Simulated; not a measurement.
Runs of the program on ZnCu2SnS4. It takes space group I-42m (No. 121, tetragonal). Conventional cell: a = 5.397 Å, b = 5.397 Å, c = 10.791 Å, α = 90.00°, β = 90.00°, γ = 90.00°. Around Sn (site symmetry -42m) lie 4 S at 2.44 Å. Zn (site symmetry -42m) has 4 S at 2.34 Å as nearest neighbours. Cu (site symmetry -4) has 4 S at 2.29 Å as nearest neighbours. Around S (site symmetry m) lie 2 Cu at 2.29 Å and 1 Zn at 2.34 Å and 1 Sn at 2.44 Å. The cell is a database's computed one.

| task | level | cell | points for each segment of the path | gap on the mesh (eV) | pressure (GPa) | relaxed volume (Å³/atom) |
| --- | --- | --- | --- | --- | --- | --- |
| relaxation of cell and atoms | PBEsol+D4 | relaxed | - | none | 0.0 | (a) |
| relaxation of cell and atoms | PBEsol | relaxed | - | none | 0.0 | 19.41 |
| relaxation of cell and atoms | PBEsol+D3(BJ) | relaxed | - | none | 0.0 | 18.83 |
| relaxation of cell and atoms | PBEsol+D3(BJ)+ATM | relaxed | - | none | 0.0 | 18.92 |
| band structure | PBEsol | as given | 10 | none | (b) | - |

Alike in all rows: potentials or basis built-in PAW; no spin polarisation; k mesh 7 × 7 × 7; cutoff (eV) 420; smearing fermi-dirac 0.05 eV.

Question: Fill in the values left out.

Answer: (a) 19.02; (b) -0.8.

Caveats: the run has no spin polarisation; the PAW data sets come from PBE, with cores solved anew for the run's functional, which leaves a small shift of forces and pressure; the plane-wave basis is chosen anew once the cell has moved, so the energies of steps on either side of that aren't comparable (some runs); pairwise dispersion overbinds metals, which lowers pressure and volume (some runs).

A k mesh can miss the band edges, and the runs leave out spin-orbit coupling on Sn.

A gap of «none» marks a metal or a gap under the smearing width.

Not every run made on this cell is shown here.

Time and hardware: 5 timed runs behind this (inputs of 8 atoms) took 50 to 62 s of wall time each (median 57 s), on 4 threads of Arm Neoverse V1 or Arm Neoverse V2. Of these: PBEsol band structure, 50 s; PBEsol cell relaxation, 54 s; PBEsol+D4 cell relaxation, 57 s; PBEsol+D3(BJ) cell relaxation, 62 s. Launch command: `dft run input.yaml --threads 4 --pin off --max-ram 11264MiB --backend cpu --events-out ev --progress --plain --runs-dir out`. This isn't a like-for-like benchmark. The hosts were shared, and the program was a development build.
